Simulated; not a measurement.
**Run times of several calculations on BP with Au replacing B**

BP with Au replacing B, neutral cell. Cell: 54 atoms, space group F-43m, a = 9.614 Å, b = 9.614 Å, c = 9.614 Å, α = 60.00°, β = 60.00°, γ = 60.00°.

All runs are DFT with the program on 1 thread of Arm Neoverse V1 (aarch64; 8 cores open to the job, memory cap 3.0 GiB, no GPU), a shared host.

Question: Rank the runs by wall time, shortest first.
A. relaxation of the ions, PBE, 420 eV, 3×3×3 k-points, smearing 0.01 eV
B. single point at relaxed positions, r2SCAN, 500 eV, 3×3×3 k-points, smearing 0.01 eV
C. single point, PBE, 420 eV, 3×3×3 k-points, smearing 0.01 eV

Answer: C (99 s, 1.2 GiB), B (2.6 min, 2.3 GiB), A (6.1 min, 1.3 GiB).
